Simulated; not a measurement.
# CdO (Monteponite) (Fm-3m): settings compared, part 2 of 2

### Step 3. Relaxation of cell and atoms, revPBE

input.yaml

```yaml
crystal:
  lattice:
    - [0.0, 2.3495, 2.3495]
    - [2.3495, 0.0, 2.3495]
    - [2.3495, 2.3495, 0.0]
  atoms:
    - { symbol: Cd, position: [0.0, 0.0, 0.0] }
    - { symbol: O, position: [0.5, 0.5, 0.5] }
hamiltonian:
  xc: revpbe
  pseudopotentials: { kind: paw }
kpoints:
  mp_grid: { grid: [10, 10, 10] }
scf:
  occupations: { method: fermi_dirac, width: 0.05 }
output:
  forces: true
  stress: true
  write_density: true
  write_potential: true
  elf: true
  volumetric_format: npy
relax:
  f_tol: 0.01
  max_steps: 40
  cell: { stress_tol: 0.05 }
```

Potentials or basis: built-in PAW.

Command:

```console
dft run input.yaml --threads 2 --pin off --max-ram 5632MiB --backend cpu --events-out ev --progress --plain --runs-dir out
```

The program printed:

```text
Warning: RAYON_NUM_THREADS=2 ignored (pool sized by the plan → 2); use --threads N
Engine: dft, aarch64-unknown-linux-gnu
Pseudopotentials: kind: paw
Pseudopotential: Cd, paw, valence charge 20, recommended cutoff 420 eV (normal), Cd.paw
Pseudopotential: O, paw, valence charge 6, recommended cutoff 420 eV (normal), O.paw
Functional definition: revPBE
  parameter kappa = 1.245
  parameter beta = 0.06672455060314922
  exchange = pbe_x(kappa = kappa, mu = beta*pi^2/3)
  correlation = pbe_c(beta = beta)
Crystal: 2 atoms, lattice volume = 25.939 Å³
Basis set: ecut = 420 eV, 531 PW (Γ), exchange–correlation on 48×48×48 points (8 copies of the dense FFT grid, shifted against one another)
Bands: 17, of which v1, the nominal top of the filled ones, is band 13 counted from 1 (12 counted from 0)
Symmetry: 48 space group operations
Space group: Fm-3m (ITA 225), of the structure as read, at distance tolerance 3.0e-5 Å
k-points: 47 of 1000
Non-local potential: Cd, projectors of the file, l = 0: 3, l = 1: 2, l = 2: 2, l = 3: 1
Non-local potential: O, projectors of the file, l = 0: 2, l = 1: 2, l = 2: 1
PAW form: soft (Blöchl's): semilocal exchange-correlation on the pseudo side does not see the compensation charge
PAW frozen core: Cd, regenerated for the run's functional, and the local potential with it (the file was generated under x = pbe(κ = 0.804, μ = 0.2195149727645171), c = pbe(β = 0.06672455060314922))
PAW frozen core: O, regenerated for the run's functional, and the local potential with it (the file was generated under x = pbe(κ = 0.804, μ = 0.2195149727645171), c = pbe(β = 0.06672455060314922))
PAW one-centre angular grid: Cd, 590 points (default); XC on 64 Gauss nodes
PAW one-centre angular grid: O, 110 points (default); XC on 64 Gauss nodes
Initial density: superposition of atomic densities (neutral atoms: chi_scale 0, normalization atom), corrected by the library's trained network
Initial wavefunctions: pseudopotential atomic-orbital guess
Functional: x = revpbe(κ = 1.245, μ = 0.2195149727645171), c = pbe(β = 0.06672455060314922)
SCF iter   1: F=—  HF=-8828.499950 eV  |F-HF|=—  |Δ(HF+E_count)|=         —  Δρ=4.87e-3  dr2=4.91e-3  ethr=1.77e-3  ⟨swp⟩=5.3  Hψ=3579  notcnv=0
preconditioner: auto → none  [insulator: Δε(μ)=0.681 eV  Ē_g=15.562 eV  σ=0.050 eV  W_gap=0.96  n_scr=14 (ndim 8)  ℏωp=30.9 eV  f_vac=0.000  D(μ)=0.04/eV (n_scr^D=0)  ε∞_Penn≈5.0]
SCF iter   2: F=—  HF=-8828.499118 eV  |F-HF|=—  |Δ(HF+E_count)|=   8.32e-4  Δρ=1.66e-3  dr2=6.65e-4  ethr=1.89e-5  ⟨swp⟩=2.3  Hψ=1727  notcnv=0
SCF iter   3: F=—  HF=-8828.499032 eV  |F-HF|=—  |Δ(HF+E_count)|=   8.59e-5  Δρ=7.18e-4  dr2=1.13e-4  ethr=2.56e-6  ⟨swp⟩=2.1  Hψ=1168  notcnv=0
SCF iter   4: F=—  HF=-8828.499024 eV  |F-HF|=—  |Δ(HF+E_count)|=   7.96e-6  Δρ=7.56e-5  dr2=6.80e-7  ethr=4.35e-7  ⟨swp⟩=2.0  Hψ=934  notcnv=0
SCF iter   5: F=—  HF=-8828.499013 eV  |F-HF|=—  |Δ(HF+E_count)|=   1.06e-5  Δρ=1.20e-5  dr2=2.00e-8  ethr=2.61e-9  ⟨swp⟩=2.1  Hψ=1172  notcnv=0
SCF iter   6: F=-8828.499013 eV  HF=-8828.499013 eV  |F-HF|=3.64e-11  |Δ(HF+E_count)|=   1.81e-8  Δρ=1.77e-6  dr2=3.45e-10  ethr=7.68e-11  ⟨swp⟩=4.0  Hψ=4165  notcnv=0
SCF 1 converged in 6 iterations: F = -8828.499013 eV  dr2 = 3.45e-10
[... 62 lines left out ...]
iter 5 did not close the SCF: its close was put off for the readings that it lacked (scf_convergence_deferred on its scf_iter line)
SCF iter   5: F=-8828.549420 eV  HF=-8828.549420 eV  |F-HF|=3.64e-12  |Δ(HF+E_count)|=  5.66e-10  Δρ=3.25e-7  dr2=1.42e-11  ethr=2.02e-11  ⟨swp⟩=2.0  Hψ=1208  notcnv=0
SCF iter   6: F=-8828.549420 eV  HF=-8828.549420 eV  |F-HF|=1.82e-12  |Δ(HF+E_count)|=  5.46e-12  Δρ=4.21e-8  dr2=2.57e-13  ethr=1.00e-12  ⟨swp⟩=3.0  Hψ=2970  notcnv=0
SCF 6 converged in 6 iterations: F = -8828.549420 eV  dr2 = 2.57e-13
relax step   6: F+E_penalty+E_count = -8828.54942001 eV  Δ(F+E_penalty+E_count) = +1.316e-4 eV  max|allowed force component| = 4.273e-30 eV/Å  Δτ_max = 0.0000 Å  P = +0.015 GPa  Ω = 27.786 Å³  energy of the carried Pulay correction = -2.213e-4 eV  (6 SCF iters, dr2 threshold 2.00e-7 eV, accepted)
iter 1 solved again at ethr=1.02e-8 eV; its pass at ethr=3.10e-3 eV (dr2=2.64e-6 eV) is discarded
SCF iter   1: F=—  HF=-8828.549700 eV  |F-HF|=—  |Δ(HF+E_count)|=         —  Δρ=2.60e-5  dr2=3.03e-8  ethr=1.02e-8  ⟨swp⟩=3.2  Hψ=5742  notcnv=0
preconditioner: auto → none  [insulator: Δε(μ)=0.565 eV  Ē_g=15.013 eV  σ=0.050 eV  W_gap=0.97  n_scr=14 (ndim 8)  ℏωp=29.9 eV  f_vac=0.006  D(μ)=0.04/eV (n_scr^D=0)  ε∞_Penn≈5.0]
SCF iter   2: F=—  HF=-8828.549697 eV  |F-HF|=—  |Δ(HF+E_count)|=   2.85e-6  Δρ=1.16e-5  dr2=4.78e-9  ethr=1.17e-10  ⟨swp⟩=2.0  Hψ=1223  notcnv=0
SCF iter   3: F=—  HF=-8828.549697 eV  |F-HF|=—  |Δ(HF+E_count)|=   1.68e-8  Δρ=2.15e-6  dr2=3.50e-10  ethr=1.84e-11  ⟨swp⟩=2.0  Hψ=1223  notcnv=0
SCF iter   4: F=—  HF=-8828.549697 eV  |F-HF|=—  |Δ(HF+E_count)|=  5.02e-10  Δρ=6.39e-7  dr2=4.20e-11  ethr=1.35e-12  ⟨swp⟩=2.0  Hψ=1364  notcnv=0
iter 5 did not close the SCF: its close was put off for the readings that it lacked (scf_convergence_deferred on its scf_iter line)
SCF iter   5: F=-8828.549697 eV  HF=-8828.549697 eV  |F-HF|=3.64e-12  |Δ(HF+E_count)|=  3.27e-11  Δρ=9.09e-8  dr2=6.21e-13  ethr=1.00e-12  ⟨swp⟩=1.0  Hψ=799  notcnv=0
SCF iter   6: F=-8828.549697 eV  HF=-8828.549697 eV  |F-HF|=3.64e-12  |Δ(HF+E_count)|=    0.00e0  Δρ=1.48e-8  dr2=1.98e-14  ethr=1.00e-12  ⟨swp⟩=3.0  Hψ=2745  notcnv=0
SCF 7 converged in 6 iterations: F = -8828.549697 eV  dr2 = 1.98e-14
relax step   7: F+E_penalty+E_count = -8828.54969688 eV  Δ(F+E_penalty+E_count) = -2.769e-4 eV  max|allowed force component| = 6.147e-30 eV/Å  Δτ_max = 0.0000 Å  P = +0.020 GPa  Ω = 27.786 Å³  stress off target by 1.99e-2 GPa  SCF on the basis re-selected at this cell (its energy is not comparable with the rows above)  (6 SCF iters)
basis re-selected at this cell: Δ(F+E_penalty+E_count) = -2.769e-4 eV, ΔP = +0.005 GPa vs the last step (what re-selecting the basis moved, of the pressure what is left beyond the Pulay correction that the steps carried, after the strain that the cell walked since its last selection, with what the two solves' SCF thresholds leave and, on support functions, any second-order correction that the steps lacked; it is no measure of the basis error at this ecutwfc). This SCF's stress stands 1.99e-2 GPa from its target on what of the cell is left free (relax.cell.stress_tol is 5.00e-2 GPa) and its largest allowed force component is 6.15e-30 eV/Å (relax.f_tol is 1.00e-2 eV/Å): within both
SCF converged after 6 iterations
Free energy (F): -8828.549697 eV
Harris-Foulkes:  -8828.549697 eV  (|F-HF|=3.64e-12)
Internal energy: -8828.549140 eV  (E = F + TS)
E sigma→0 (E₀):  -8828.549418 eV
Entropy (-TS):   -0.000557 eV (-0.278 meV/atom)
Fermi energy:    11.659185 eV
--- Per-component energies (eV) ---
  E_band       = -380.618030
  E_kinetic    = 678.300746
  E_local      = -3159.666484  (includes V_loc(G=0)·N_el)
  E_nonlocal   = 82.344708
  E_hartree    = 1455.619105
  E_xc         = -250.131684
  E_vxc        = -314.718071  (∫ρ·V_xc dr)
  E_paw        = -4249.835416  (= ΣΔE_a)
  E_vpaw       = -578.119513  (= ΣTr[D̂ρ^β])
  E_aug_tail   = 0.002373  (compensation charges beyond the density's cutoff)
  E_ewald      = -3385.086534
  E_core_change = -0.095954  (= ΣΔE_core)
  E_smearing   = -0.000557  (= −TS)
  E_closure    = -0.000000  (closes the sum)
  Σ components = -8828.549697   (vs F -8828.549697, Δ=0.00e0)
--- Forces (eV/Å), atoms counted from 1 ---
  atom   1  Cd    -0.00000000     0.00000000    -0.00000000
  atom   2  O      0.00000000     0.00000000    -0.00000000
  max |Σ_I F_I| component: 1.08e-29 eV/Å
--- Stress (GPa, compression-positive) ---
        0.019925      -0.000000      -0.000000
       -0.000000       0.019925       0.000000
       -0.000000       0.000000       0.019925
  P = ⅓ Tr σ = 0.0199 GPa (0.199 kbar)
--- Band table (eV; the first three rows and the last of 47) ---
  k-point 0: bands = ["-88.9291", "-50.0191", "-50.0191", "-50.0191", "-5.4497", "4.8635", "4.8635", "4.8635", "5.1265", "5.1265", "10.3863", "10.3863", "10.3863", "11.0076", "26.0243", "28.0999", "28.0999"]
  k-point 1: bands = ["-88.9291", "-50.0202", "-50.0193", "-50.0193", "-5.3922", "4.8342", "4.8793", "4.8793", "5.0747", "5.0747", "9.4849", "10.4969", "10.4969", "12.0512", "24.8072", "27.1378", "27.1378"]
  k-point 2: bands = ["-88.9289", "-50.0232", "-50.0197", "-50.0197", "-5.2374", "4.7240", "4.8009", "4.8009", "5.0720", "5.0720", "8.6057", "10.7780", "10.7780", "13.3665", "22.5259", "25.6570", "25.6570"]
  k-point 46: bands = ["-88.9283", "-50.0279", "-50.0260", "-50.0238", "-4.8337", "4.6801", "4.8154", "4.9387", "5.4391", "5.5937", "8.5386", "9.0766", "9.7550", "16.9055", "20.0060", "20.5289", "22.1537"]
--- Relaxed structure (5 steps of the walk, 5 accepted, 2 SCFs on fresh bases) ---
  F+E_penalty+E_count = -8828.54969688 eV   max|allowed force component| = 6.147e-30 eV/Å   (the final SCF, on the basis selected at the relaxed cell)
  cell:  # Å, volume = 27.7863 Å³
    - [-5.190910258512383e-34, 2.403994193078936, 2.403994193078936]
    - [2.403994193078936, 3.821529024671692e-34, 2.403994193078936]
    - [2.403994193078936, 2.403994193078936, 5.254602408923578e-34]
  atoms:
    - { symbol: Cd, position: [3.362128979678067e-36, -2.5616220797954754e-36, -4.269370132895643e-36] }
    - { symbol: O, position: [0.5, 0.5, 0.5] }
```

Run time: 4.8 s. Hardware: 2 threads of Arm Neoverse V1, shared host; peak memory 0.3 GiB.

Results:

```yaml
Free_energy: -8828.5497 eV
Relaxed_volume: 13.89 Å³/atom
Relaxed_cell: a = 3.400 Å, b = 3.400 Å, c = 3.400 Å, α = 60.00°, β = 60.00°, γ = 60.00°
Space_group_after_relaxing_to_0.05_Å: Fm-3m (No. 225)
Energy_gained_by_relaxing: 25.3 meV/atom
Ionic_steps: 7
Pressure_after_relaxing: 0.0 GPa
Band_gap_on_the_k_mesh: none (metal or under the smearing width)
```

Step by step:
```csv
step,energy change (eV),largest force (eV/Å),volume (Å³)
1,0.0000,0.0000,25.94
2,-0.0416,0.0000,28.01
3,-0.0436,0.0000,27.74
4,-0.0437,0.0000,27.71
5,-0.0505,0.0000,27.71
6,-0.0504,0.0000,27.79
7,-0.0507,0.0000,27.79
```

Final structure:
```yaml
crystal:
  lattice:
    - [0.00000, 2.40399, 2.40399]
    - [2.40399, 0.00000, 2.40399]
    - [2.40399, 2.40399, 0.00000]
  atoms:
    - { symbol: Cd, position: [0.00000, 0.00000, 0.00000] }
    - { symbol: O, position: [0.50000, 0.50000, 0.50000] }
```

Caveat: the plane-wave basis is chosen anew once the cell has moved, so the energies of steps on either side of that aren't comparable; the pressure holds a Pulay correction of +0.4 GPa for the finite cutoff; the PAW data sets come from PBE, with cores solved anew for the run's functional, which leaves a small shift of forces and pressure; this crystal is a semiconductor, whose small gap the functional closes, so the metal is an error of the method. Zero-point motion and thermal expansion aren't in these numbers.

### Step 4. Relaxation of cell and atoms, BLYP

Edit input.yaml of step 3 so:

```diff
@@ -9,3 +9,3 @@
 hamiltonian:
-  xc: revpbe
+  xc: blyp
   pseudopotentials: { kind: paw }
@@ -18,6 +18,2 @@
   stress: true
-  write_density: true
-  write_potential: true
-  elf: true
-  volumetric_format: npy
 relax:
```

Command:

```console
dft run input.yaml --threads 2 --pin off --max-ram 5632MiB --backend cpu --events-out ev --progress --plain --runs-dir out
```

It took 4.3 s on 2 threads of Arm Neoverse V1, shared host; peak memory 0.3 GiB.

Results (log left out):

```yaml
Free_energy: -8838.9979 eV
Relaxed_volume: 14.10 Å³/atom
Relaxed_cell: a = 3.417 Å, b = 3.417 Å, c = 3.417 Å, α = 60.00°, β = 60.00°, γ = 60.00°
Space_group_after_relaxing_to_0.05_Å: Fm-3m (No. 225)
Energy_gained_by_relaxing: 38.6 meV/atom
Ionic_steps: 7
Pressure_after_relaxing: 0.0 GPa
```

The path:
| step | energy change (eV) | largest force (eV/Å) | volume (Å³) |
| --- | --- | --- | --- |
| 1 | 0.0000 | 0.0000 | 25.94 |
| 2 | -0.0605 | 0.0000 | 28.56 |
| 3 | -0.0650 | 0.0000 | 28.14 |
| 4 | -0.0653 | 0.0000 | 28.09 |
| 5 | -0.0770 | 0.0000 | 28.09 |
| 6 | -0.0767 | 0.0000 | 28.21 |
| 7 | -0.0772 | 0.0000 | 28.21 |

Final structure:
```xyz
2
Lattice="0.0000 2.4161 2.4161 2.4161 0.0000 2.4161 2.4161 2.4161 0.0000" Properties=species:S:1:pos:R:3 pbc="T T T"
Cd    0.0000    0.0000    0.0000
O     2.4161    2.4161    2.4161
```

Caveat: the plane-wave basis is chosen anew once the cell has moved, so the energies of steps on either side of that aren't comparable; the pressure holds a Pulay correction of +0.6 GPa for the finite cutoff; the PAW data sets come from PBE, with cores solved anew for the run's functional, which leaves a small shift of forces and pressure. Zero-point motion and thermal expansion aren't in these numbers.

### Step 5. The runs side by side

| level | pressure (GPa) | relaxed volume (Å³/atom) |
| --- | --- | --- |
| RPBE | 0.0 | 14.03 |
| revPBE | 0.0 | 13.89 |
| BLYP | 0.0 | 14.10 |

Alike in all rows: task relaxation of cell and atoms; potentials or basis built-in PAW; no spin polarisation; cell relaxed; k mesh 10 × 10 × 10; cutoff (eV) 420; smearing fermi-dirac 0.05 eV.

Caveats: the plane-wave basis is chosen anew once the cell has moved, so the energies of steps on either side of that aren't comparable; the PAW data sets come from PBE, with cores solved anew for the run's functional, which leaves a small shift of forces and pressure; this crystal is a semiconductor, whose small gap the functional closes, so the metal is an error of the method (some runs).

Total energies depend on the potentials used, so only differences within one code and one set of settings carry meaning.
